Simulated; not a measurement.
**Gradients around a point defect in SnO with Pb replacing Sn**

Defect: Pb replacing Sn, neutral cell, 32 atoms; a supercell of SnO (space group P4/nmm) built from a Materials Project structure (computed, not necessarily an observed phase), with all atoms left at the host's positions.

```cif
data_Sn15PbO16
_symmetry_space_group_name_H-M 'P4mm'
_symmetry_Int_Tables_number 99
_cell_length_a 7.6274
_cell_length_b 7.6274
_cell_length_c 9.7738
_cell_angle_alpha 90.000
_cell_angle_beta 90.000
_cell_angle_gamma 90.000
loop_
_atom_site_label
_atom_site_type_symbol
_atom_site_symmetry_multiplicity
_atom_site_Wyckoff_symbol
_atom_site_fract_x
_atom_site_fract_y
_atom_site_fract_z
Pb Pb 1 a 0.0000 0.0000 0.1177
Sn2 Sn 1 a 0.0000 0.0000 0.6177
Sn3 Sn 2 c 0.0000 0.5000 0.1177
Sn4 Sn 2 c 0.0000 0.5000 0.6177
Sn7 Sn 1 b 0.5000 0.5000 0.1177
Sn8 Sn 1 b 0.5000 0.5000 0.6177
Sn9 Sn 4 d 0.2500 0.7500 0.3823
Sn10 Sn 4 d 0.2500 0.7500 0.8823
O17 O 4 e 0.2500 0.0000 0.0000
O18 O 4 e 0.2500 0.0000 0.5000
O19 O 4 f 0.2500 0.5000 0.0000
O20 O 4 f 0.2500 0.5000 0.5000
```

One atom of each set is listed.

Level of theory: DFT, PBE, plane waves and PAW, scalar-relativistic, 420 eV cutoff, Γ-centred 3×3×2 k-points, Fermi–Dirac smearing 0.01 eV.

Conventions: |V_zz| ≥ |V_yy| ≥ |V_xx|, η = (V_xx − V_yy)/V_zz, C_Q = eQV_zz/h.

Moments used: Q(17O) = -25.58 mb. A dash for C_Q marks nuclei without such a moment.

The last gradient column comes from a run on the pure host: its own cell of 4 atoms at the same lattice, PBE, 9×9×7 k-points, atoms as given. Small differences can come from the two k-meshes. The host run has forces up to 0.4 eV/Å, so its positions are off equilibrium and its gradients hang on them. Its pressure is 4 GPa.

(1) List the sites by distance from the defect with their parameters.

## Answers

(1) The run is not spin-polarised.

| site | atoms alike | distance (Å) | V_zz (10²¹ V/m²) | η | C_Q (MHz) | V_zz (η) in the pure host |
| --- | --- | --- | --- | --- | --- | --- |
| Pb | 1 | 0.00 | -25.7 | 0.00 | – | Sn -17.46 (0.00) |
| O17 | 4 | 2.23 | -0.86 | 0.07 | 0.535 | 0.074 (0.00) |
| Sn10 | 4 | 3.54 | -17.51 | 0.01 | – | -17.46 (0.00) |
| Sn9 | 4 | 3.74 | -17.66 | 0.01 | – | -17.46 (0.00) |
| Sn3 | 2 | 3.81 | -17.71 | 0.03 | – | -17.46 (0.00) |
| O18 | 4 | 4.20 | 0.051 | 0.25 | -0.031 | 0.074 (0.00) |
| O19 | 4 | 4.42 | 0.13 | 0.05 | -0.078 | 0.074 (0.00) |
| Sn2 | 1 | 4.89 | -17.46 | 0.00 | – | -17.46 (0.00) |
| Sn7 | 1 | 5.39 | -17.61 | 0.00 | – | -17.46 (0.00) |
| O20 | 4 | 5.67 | -0.13 | 0.40 | 0.079 | 0.074 (0.00) |
| Sn8 | 1 | 7.28 | -17.41 | 0.00 | – | -17.46 (0.00) |

The nearest sites are listed, then the nearest (where missing) and the farthest of each element: 11 of 12 sites, with |V_zz| up to 17.40 on the others.

Against the pure host, among the host's own atoms, the gradient tensor moves most on O17 at 2.23 Å, by 0.87 along its most changed direction (V_zz from 0.074 to -0.86, now along another axis); on Sn8, the farthest listed (7.28 Å), it moves by 0.05. On O17 and O20 the largest value lies along another axis than in the host, so the two V_zz can't be compared directly.

The impurity has 4 O at 2.23 Å.

The defect repeats with the cell of 32 atoms, so it feels its images. Sn3, O19, Sn2, Sn7, O20 and Sn8 lie about as near to a second image as to the first, so V_zz and η there (zeros too) aren't those beside a lone defect. The gap on the mesh is only 0.20 eV, so the electronic state itself may be unsound. Spin–orbit coupling is left out, which by the program's warning shifts gradients at and beside heavy atoms such as Pb by some per cent, and by up to a factor of two. With a gap of 0.2 eV on this mesh, small gradients can still move by 0.1 × 10²¹ V/m² or more as the k-mesh gets denser. The neighbours have not yet relaxed around the defect (largest force 2.6 eV/Å), and relaxing can change the values around it severalfold.

Hardware: 1 thread of Arm Neoverse V2 (aarch64; 8 cores open to the job, memory cap 3.0 GiB, no GPU), a shared host with a load of 0.3 a core. Wall time 92 s, CPU time 92 s, peak memory 1.2 GiB.
